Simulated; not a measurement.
# BaAlGeH: two-dimensional strain map

All numbers below come from an electronic-structure code, DFT PBEsol, scalar-relativistic, plane waves, PAW. Cutoff 420 eV, Γ-centred 6×6×6 k-points, Gaussian smearing of 0.05 eV. Spin–orbit coupling is left out, which matters for the heavy elements here. No spin polarisation. Energies are free energies at this smearing, counted from the undisturbed cell; pressure is positive in compression.

The starting cell (as given, not relaxed at this level; it stands at -1.2 GPa):

```yaml
crystal:
  lattice:
    - [4.34484, 0.00000, 0.00000]
    - [-2.17242, 3.76274, 0.00000]
    - [0.00000, 0.00000, 5.21606]
  atoms:
    - { symbol: Ba, position: [0.00000, 0.00000, 0.00000] }
    - { symbol: Al, position: [0.66667, 0.33333, 0.53950] }
    - { symbol: Ge, position: [0.33333, 0.66667, 0.45510] }
    - { symbol: H, position: [0.66667, 0.33333, 0.87030] }
```

The cell is strained by p along both x and y and by q along z, fractional coordinates fixed. Points are written (p, q).

Energy above the undisturbed cell in meV/atom (a dash: not computed):

| p \ q | -0.050 | -0.025 | 0.000 | 0.025 | 0.050 |
| --- | --- | --- | --- | --- | --- |
| -0.050 | 66.2 | 49.1 | 41.4 | 41.7 | 48.8 |
| -0.025 | 20.4 | 8.7 | 5.7 | 10.1 | 20.7 |
| 0.000 | 6.1 | -1.0 | 0.0 | 7.9 | 21.6 |
| 0.025 | 17.5 | 14.2 | 18.6 | 29.5 | 45.8 |
| 0.050 | 49.4 | 49.4 | 56.6 | 70.0 | 88.4 |

Pressure in GPa:

| p \ q | -0.050 | -0.025 | 0.000 | 0.025 | 0.050 |
| --- | --- | --- | --- | --- | --- |
| -0.050 | 9.6 | 7.6 | 6.0 | 4.6 | 3.4 |
| -0.025 | 4.9 | 3.3 | 1.9 | 0.8 | -0.2 |
| 0.000 | 1.2 | -0.1 | -1.2 | -2.1 | -2.9 |
| 0.025 | -1.6 | -2.7 | -3.6 | -4.3 | -5.0 |
| 0.050 | -3.7 | -4.6 | -5.4 | -6.0 | -6.5 |

Gap on the k-mesh in eV:

```csv
p \ q,-0.050,-0.025,0.000,0.025,0.050
-0.050,0.85,0.81,0.75,0.69,0.64
-0.025,0.78,0.83,0.81,0.76,0.72
0.000,0.75,0.77,0.80,0.79,0.76
0.025,0.76,0.76,0.77,0.79,0.77
0.050,0.69,0.73,0.72,0.70,0.66
```

Time and hardware: 25 of the runs behind this (PBEsol single point; inputs of 4 atoms) took 2.6 to 10 s of wall time each (median 3.3 s), on one thread of Arm Neoverse V1 or Intel Xeon 6975P-C (Granite Rapids). Launch command: `dft run input.yaml --threads 1 --pin off --max-ram 2560MiB --backend cpu --events-out ev --progress --plain --runs-dir out`. The hosts were shared, and the program was a development build.
